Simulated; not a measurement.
# TaC: response to strain

TaC is deformed so: equal xx and yy strain of -2 %. What stress and forces result, by LAPW, PAW and all-electron datasets made for the crystal?

Computed with an electronic-structure code (DFT PBE, scalar-relativistic, unless a step's input says otherwise).

### Step 1. Starting point

Symmetry: Fm-3m, No. 225, cubic system. Conventional cell: a = 4.454 Å, b = 4.454 Å, c = 4.454 Å, α = 90.00°, β = 90.00°, γ = 90.00°. Ta (site symmetry m-3m) is surrounded by 6 C at 2.23 Å. C (site symmetry m-3m) is surrounded by 6 Ta at 2.23 Å.

Structure file:

```
Ta C
1.0
     0.00000    2.22700    2.22700
     2.22700    0.00000    2.22700
     2.22700    2.22700    0.00000
Ta C
1 1
Cartesian
  0.0000 0.0000 0.0000
  2.2270 2.2270 2.2270
```

Atoms are numbered in the order of the input: Ta1, C2.

### Step 2. The deformed structure

Space group Fm-3m before, I4/mmm after.

### Step 3. LAPW, all electrons

input.yaml reads:

```yaml
crystal:
  lattice:
    - [0.0, 2.18246, 2.227]
    - [2.18246, 0.0, 2.227]
    - [2.18246, 2.18246, 0.0]
  atoms:
    - { symbol: Ta, position: [0.0, 0.0, 0.0] }
    - { symbol: C, position: [0.5, 0.5, 0.5] }
kpoints:
  mp_grid: { grid: [13, 13, 13] }
  band_path:
    path:
      - [0.0, 0.0, 0.0]
      - [0.0, 0.5, 0.5]
      - [0.25, 0.75, 0.5]
      - [0.0, 0.5, 0.0]
      - [0.0, 0.0, 0.0]
      - [0.5, 0.5, 0.0]
      - [0.37005, 0.62995, 0.0]
      - [-0.37005, 0.37005, 0.0]
      - [0.0, 0.0, 0.0]
    npoints: 5
scf:
  occupations: { method: fermi_dirac, width: 0.08 }
hamiltonian:
  xc: pbe
  pseudopotentials: { kind: all_electron, lapw: { basis_error: 0.00025 } }
output:
  forces: true
  stress: true
  eigenvalues: true
```

Run with:

```sh
> dft run input.yaml --threads 1 --pin off --max-ram 3072MiB --backend cpu --events-out ev --progress --plain --runs-dir out
```

### Step 4. Frozen-core PAW

input.yaml reads:

```yaml
crystal:
  lattice:
    - [0.0, 2.18246, 2.227]
    - [2.18246, 0.0, 2.227]
    - [2.18246, 2.18246, 0.0]
  atoms:
    - { symbol: Ta, position: [0.0, 0.0, 0.0] }
    - { symbol: C, position: [0.5, 0.5, 0.5] }
kpoints:
  mp_grid: { grid: [13, 13, 13] }
scf:
  occupations: { method: fermi_dirac, width: 0.08 }
hamiltonian:
  xc: pbe
  pseudopotentials: { kind: paw }
output:
  forces: true
  stress: true
  eigenvalues: true
  efg: { contact_densities: true }
  write_density: true
  write_potential: true
  elf: true
  volumetric_format: npy
```

### Step 5. Datasets made for this crystal

input.yaml: that of step 4 with these lines changed.

```diff
@@ -14,3 +14,3 @@
   xc: pbe
-  pseudopotentials: { kind: paw }
+  pseudopotentials: { kind: all_electron, datasets: crystal }
 output:
@@ -20,5 +20 @@
   efg: { contact_densities: true }
-  write_density: true
-  write_potential: true
-  elf: true
-  volumetric_format: npy
```

(Steps that only read results are left out.)

**Question.** What will these runs give? Wanted: pressure; largest shear or deviatoric stress.

The runs gave:

| quantity | value |
| --- | --- |
| pressure | LAPW 20.07, PAW 20.30, crystal datasets 20.07 GPa |
| largest shear or deviatoric stress (LAPW) | 10.60 GPa |

**Reading.** The largest part of the stress beyond the pressure is 10.60 GPa in size, in the zz component; the atoms are carried along and not relaxed. No run of the undeformed cell stands beside it, so the pressure holds what the given cell had before the change. PAW: stress within 0.27 GPa of LAPW. Crystal datasets: stress within 0.01 GPa of LAPW. Spin-orbit coupling is left out, though the cell holds Ta; in elements this heavy it can shift bands and gaps by tenths of an eV.

Run times: 3 timed runs behind this (inputs of 2 atoms) needed 9.2 to 52 s of wall time each, on one thread of Intel Xeon Platinum 8488C (Sapphire Rapids). The hosts were shared, and the program was a development build.
